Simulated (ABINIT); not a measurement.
# NbB2 (P6/mmm) in ABINIT: further runs, part 2 of 2

ABINIT 10.8.3 (patched build). Earlier steps stand in the parts before.

## 5. Single point, HSE06

run.abi

```
# Pseudopotentials
pp_dirpath "./"
pseudos "41_Nb_13_1.5_1.7_pbe_n_v1.0.psp8, 05_B_3_1.5_1.7_pbe_n_v1.0.psp8"

# Structure
acell 3*1.0
rprim
     5.8316948206     0.0000000000     0.0000000000
    -2.9158474103     5.0503958618     0.0000000000
     0.0000000000     0.0000000000     6.2474345680
ntypat 2
znucl 41 5
natom 3
typat 1 2 2
xcart
     0.0000000000     0.0000000000     0.0000000000
     2.9158474106     1.6834652871     3.1237172840
    -0.0000000003     3.3669305747     3.1237172840

# Plane-wave basis
ecut 26.0

# k points
kptopt 1
ngkpt 4 4 3
nshiftk 1
shiftk 0.0 0.0 0.0

# Exchange and correlation
ixc -428
hyb_mixing_sr 0.25

# Bands and occupations
nband 14
occopt 3
tsmear 0.05 eV

# SCF cycle
nstep 60
toldfe 1.0e-7

# Output
iomode 3
prtwf 0
prteig 0
prtebands 0
prtden 1
prtvha 1
prtvclmb 1
prtpot 1
prtelf 1
```

Potentials or basis: SPMS NC PBE v1.0.

On the command line:

```bash
> mpirun --bind-to none -np 4 abinit run.abi > log 2>&1
```

run.abo:

```text
.Version 10.8.3 of ABINIT
 Symmetries : space group P6/m m m (#191); Bravais hP (primitive hexag.)
================================================================================
 Values of the parameters that define the memory need of the present run
     intxc =       0    ionmov =       0      iscf =       7    lmnmax =       6
     lnmax =       6     mgfft =      30  mpssoang =       3    mqgrid =    3001
     natom =       3  nloc_mem =       1    nspden =       1   nspinor =       1
    nsppol =       1      nsym =      24    n1xccc =    2501    ntypat =       2
    occopt =       3   xclevel =       2
       mpw =        1184          nfft =       27000          nkpt =           8
================================================================================
================================================================================

--------------------------------------------------------------------------------
------------- Echo of variables that govern the present computation ------------
--------------------------------------------------------------------------------
 -outvars: echo values of preprocessed input variables --------
            acell      1.0000000000E+00  1.0000000000E+00  1.0000000000E+00 Bohr
              amu      9.29063800E+01  1.08110000E+01
             ecut      2.60000000E+01 Hartree
   hyb_mixing_sr       2.5000000000E-01
              ixc        -428
         kptrlatt        4    0    0      0    4    0      0    0    3
          kptrlen      1.87423037E+01
            natom           3
            nband          14
[... 232 lines left out ...]
band_energy         : -4.04872174192352E+00
Ewald energy        : -5.73071140624363E+01
psp_core            :  2.43677758480588E+00
xc_dc               : -9.57657881894913E+00
internal            : -6.84956370385031E+01
'-kT*entropy'       : -9.05604443642919E-04
total_energy_dc     : -6.84965426429467E+01
...

 Cartesian components of stress tensor (hartree/bohr^3)
  sigma(1 1)= -1.33720688E-04  sigma(3 2)=  0.00000000E+00
  sigma(2 2)= -1.33720688E-04  sigma(3 1)=  0.00000000E+00
  sigma(3 3)=  1.01130213E-04  sigma(2 1)=  0.00000000E+00

-Cartesian components of stress tensor (GPa)         [Pressure=  1.6310E+00 GPa]
- sigma(1 1)= -3.93419846E+00  sigma(3 2)=  0.00000000E+00
- sigma(2 2)= -3.93419847E+00  sigma(3 1)=  0.00000000E+00
- sigma(3 3)=  2.97535360E+00  sigma(2 1)=  0.00000000E+00

== END DATASET(S) ==============================================================
================================================================================

 -outvars: echo values of variables after computation  --------
            acell      1.0000000000E+00  1.0000000000E+00  1.0000000000E+00 Bohr
           etotal     -6.8496267851E+01
            fcart     -1.9238584051E-30  1.1107401680E-30 -0.0000000000E+00
                       9.3307132646E-29 -5.3870898150E-29 -0.0000000000E+00
                      -9.1383274241E-29  5.2760157982E-29 -0.0000000000E+00
            rprim      5.8316948206E+00  0.0000000000E+00  0.0000000000E+00
                      -2.9158474103E+00  5.0503958618E+00  0.0000000000E+00
                       0.0000000000E+00  0.0000000000E+00  6.2474345680E+00
           strten     -1.3372068769E-04 -1.3372068791E-04  1.0113021327E-04
                       0.0000000000E+00  0.0000000000E+00  0.0000000000E+00
           xangst      0.0000000000E+00  0.0000000000E+00  0.0000000000E+00
                       1.5429999990E+00  8.9085146476E-01  1.6529999989E+00
                       2.1231492239E-17  1.7817029295E+00  1.6529999989E+00
             xred      0.0000000000E+00  0.0000000000E+00  0.0000000000E+00
                       6.6666666667E-01  3.3333333333E-01  5.0000000000E-01
                       3.3333333333E-01  6.6666666667E-01  5.0000000000E-01
 Calculation completed.
```

Hardware: 4 MPI ranks of Arm Neoverse V2, shared host.

Results:

- Free energy: -1863.8784 eV
- Pressure: 1.6 GPa
- Band gap on the k mesh: none (metal or under the smearing width)
- Valence electrons inside the program's atomic spheres: Nb 9.46; B 2.82

Levels at points of the mesh, in eV from the Fermi level:
| k point | band 6 | band 7 | band 8 | band 9 | band 10 | band 11 | band 12 | band 13 |
| --- | --- | --- | --- | --- | --- | --- | --- | --- |
| (0.00, 0.00, 0.00) | -5.34 | -5.34 | -5.17 | -4.11 | 1.45 | 1.45 | 3.52 | 3.52 |
| (0.50, 0.00, 0.00) | -11.62 | -6.32 | -5.40 | -5.31 | 0.36 | 1.70 | 2.90 | 3.56 |

Caveat: the k mesh is coarse (spacing up to 0.63 Å⁻¹), so the values aren't converged, least of all with exact exchange; exact exchange is summed on a coarse mesh, which widens gaps by tenths of an eV; Libxc's HSE differs a little from that of other programs; the potentials were made for another functional, which shifts forces and pressure.

## 6. Single point, HSE06

run.abi: that of step 5 with these lines changed.

```diff
@@ -30,3 +30,3 @@
 ixc -428
-hyb_mixing_sr 0.25
+hyb_mixing_sr 0.05
```

Potentials or basis: SPMS NC PBE v1.0.

On the command line:

```bash
> mpirun --bind-to none -np 4 abinit run.abi > log 2>&1
```

Results (log left out):

* Free energy: -1864.3176 eV
* Pressure: 6.7 GPa
* Band gap on the k mesh: none (metal or under the smearing width)
* Valence electrons inside the program's atomic spheres: Nb 9.49; B 2.82

Stress tensor (GPa, compression positive):
```
6.24 0.00 0.00
0.00 6.24 0.00
0.00 0.00 7.55
```

Levels at points of the mesh, in eV from the Fermi level:
| k point | band 5 | band 6 | band 7 | band 8 | band 9 | band 10 | band 11 | band 12 | band 13 | band 14 |
| --- | --- | --- | --- | --- | --- | --- | --- | --- | --- | --- |
| (0.00, 0.00, 0.00) | -14.94 | -4.64 | -4.64 | -4.61 | -3.49 | 1.22 | 1.22 | 3.14 | 3.14 | 4.36 |
| (0.50, 0.00, 0.00) | -11.06 | -10.31 | -5.60 | -4.79 | -4.58 | 0.25 | 1.63 | 2.60 | 3.20 | 6.00 |

Caveat: the k mesh is coarse (spacing up to 0.63 Å⁻¹), so the values aren't converged, least of all with exact exchange; exact exchange is summed on a coarse mesh, which widens gaps by tenths of an eV; Libxc's HSE differs a little from that of other programs; the potentials were made for another functional, which shifts forces and pressure.

## 7. Overview

```tsv
level	potentials or basis	k mesh	cutoff (eV)	share of exact exchange	most SCF steps	mesh quality	gap on the mesh (eV)	pressure (GPa)
r2SCAN	unnamed-code NC r2SCAN	10 × 10 × 8	1415	-	-	not flagged	none	5.5
r2SCAN	SG15 NC PBE v1.2	10 × 10 × 8	1333	-	-	not flagged	none	3.7
r2SCAN	PseudoDojo NC SR PBE v0.4.1 standard	10 × 10 × 8	1333	-	-	not flagged	none	4.3
HSE06	SPMS NC PBE v1.0	4 × 4 × 3	707	0.25	60	coarse	none	1.6
HSE06	SPMS NC PBE v1.0	4 × 4 × 3	707	0.05	60	coarse	none	6.7
```

Alike in all rows: task single point; no spin polarisation; cell as given; smearing fermi-dirac 0.05 eV.

Caveats: some runs use coarse meshes; the potentials were made for another functional, which shifts forces and pressure (some runs); exact exchange is summed on a coarse mesh, which widens gaps by tenths of an eV (some runs); Libxc's HSE differs a little from that of other programs (some runs); a meta-GGA on potentials with a model core is unreliable (some runs).

Total energies depend on the potentials used, so only differences within one code and one set of settings carry meaning.
